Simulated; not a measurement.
SnAs, 2 atoms in the cell. It takes space group Fm-3m (No. 225, cubic). Conventional cell: a = 5.681 Å, b = 5.681 Å, c = 5.681 Å, α = 90.00°, β = 90.00°, γ = 90.00°. Sn (site symmetry m-3m) has 6 As at 2.84 Å as nearest neighbours. As (site symmetry m-3m) is surrounded by 6 Sn at 2.84 Å. 

| Quantity | Value |
| --- | --- |
| Program | unnamed code |
| Task | single point |
| Functional | PBE |
| Potentials or basis | all-electron LAPW, scalar-relativistic |
| Cutoff | 191 eV (chosen from the basis error) |
| Basis error allowed | 0.004 eV/atom |
| k mesh | 4 × 4 × 4 |
| Occupations | fermi-dirac, width 0.04 eV |
| Spin | no spin polarisation |

Potentials or basis: all-electron LAPW, scalar-relativistic.

Run with:

```sh
$ dft run input.yaml --threads 1 --pin off --max-ram 3072MiB --backend cpu --events-out ev --progress --plain --runs-dir out
```

Hardware: 1 thread of Arm Neoverse V1 (shared host).

Problem. How long does it take, and how much memory?

Solution. Wall time 2.5 s on 1 thread of Arm Neoverse V1 (shared host), peak memory 0.22 GiB. Counts: scf iterations 7, plane waves 283, k points 8, bands 27.
